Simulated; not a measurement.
SCF questions for MgO

MgO is taken as an experimental structure (space group Fm-3m), 2 atoms in the cell. Source: COD entry 9006750; the sample's temperature and pressure aren't taken into account, and it need not be the stable phase.

```
Mg O
1.0
     0.00000    2.11300    2.11300
     2.11300    0.00000    2.11300
     2.11300    2.11300    0.00000
Mg O
1 1
Direct
  0.00000 0.00000 0.00000
  0.50000 0.50000 0.50000
```

Atoms are numbered from 1 in the order listed.

The calculation used an electronic-structure code, DFT, PBE, PAW, plane waves, scalar-relativistic.

```yaml
Plane-wave_cutoff: 420 eV
k-point_mesh: 9×9×9 (Γ-centred)
Occupations: Gaussian smearing, 0.02 eV
Spin: off
```

The starting density is a sum of atomic densities corrected by a trained network, so it is already close to self-consistency.

Gaps of semilocal functionals run low against measured ones.

Default run: converged in 6 iterations, with a gap of 4.65 eV on the k-mesh. The search for lower states is off, and runs that name a mixer don't switch to direct minimisation.

Change to Broyden, β 0.3, preconditioner LDOS (limit 80 iterations). Does it converge, and to what?

Converged in 5 iterations: the same free energy.

What happens with MSR1 mixing, preconditioner Resta (limit 80 iterations)?

Converged in 6 iterations: the same free energy.

Outcome with negative β?

Input refused. invalid value for `scf.mixing.beta`: must be finite and in (0, 1]; got -0.3
